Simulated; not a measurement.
The cell is Li2O2 (P6_3/mmc) from a database structure; cell and atoms were relaxed with r2SCAN. The symmetry is P6_3/mmc (No. 194, hexagonal); conventional cell a = 3.112 Å, c = 7.595 Å, 7.96 Å³ an atom. Around Li lie 6 O at 2.12 Å; around Li lie 6 O at 1.95 Å; around O lie 1 O at 1.53 Å and 6 Li at 1.95–2.12 Å.

The questions ask for values computed with an electronic-structure code on this geometry. (Simulation; spin polarisation is off.)

Given (12×12×4 mesh): With PBE the valence top lies at Γ–M (0.20 of the way from Γ) and the conduction bottom at Γ, 2.23 eV higher; the smallest vertical gap, at Γ, is 2.24 eV. Least and direct gap differ so little that the kind isn't settled.

(1) How does the gap change from PBE to DDH-PBE0 (6×6×2)?

(2) Estimate the gap with r2SCAN0 on 6×6×2.

(3) Order these levels by the gap that they give, smallest first.
A. LDA
B. HSE06
C. DDH-PBE0
D. PBE
E. r2SCAN0
F. PBE0
G. r2SCAN

(4) What are ε∞ and the Born charges with r2SCAN?

(5) Relaxed again with PBEsol, is the cell stable at the zone centre, and where do its optical modes lie?

Answers

(1) With DDH-PBE0 the valence top lies at Γ–M (0.21 of the way from Γ) and the conduction bottom at Γ, 6.076 eV higher; the smallest vertical gap, at Γ, is 6.084 eV. Least and direct gap differ so little that the kind isn't settled. The share of exact exchange is 0.322. The gap differs by +3.85 eV from PBE's.

(2) r2SCAN0 gives an indirect gap of 5.606 eV, from Γ–M (0.21 of the way from Γ) to Γ; the least direct gap is 5.611 eV at Γ. Least and direct gap differ so little that the kind isn't settled. The gap differs by +3.38 eV from PBE's.

(3) A (2.07 eV), D (2.23 eV), G (2.83 eV), B (4.44 eV), F (5.21 eV), E (5.61 eV), C (6.08 eV).

(4) The electronic dielectric tensor ε∞ is 2.53 along x and y, 3.58 along z. Born charges, averaged over directions: Li +0.93 to +1.13, O -1.03 e.

(5) The zone-centre optical frequencies run from 130 to 824 cm⁻¹, none imaginary (the rest of the zone wasn't tested). The long-range field leaves the highest mode where it is.

Where an edge lies off the special points, it is a point of the mesh or the k point where a search put PBE's edge or least direct gap, reused for the other functionals, whose own edges may lie a little apart.

The meshes of the hybrids are coarse, so their gaps aren't converged to the digits shown.

Time and hardware: 13 timed runs behind this needed 1.3 to 63 s of wall time each (median 23 s), on 4 threads of Intel Xeon Platinum 8488C (Sapphire Rapids). Among them: LDA single point (8 atoms), 1.3 s; r2SCAN single point (8 atoms), 3 s; PBE relaxation (8 atoms), 11 s; r2SCAN relaxation (8 atoms), 16 s; HSE06 single point (8 atoms), 23 s; PBEsol phonon run, 50 s. Launch command: `dft run input.yaml --threads 4 --pin off --max-ram 7372MiB --backend cpu --events-out ev --progress --plain --runs-dir out`. The times give a sense of scale, and aren't a controlled comparison. The hosts were shared with other jobs. The program was a development build.
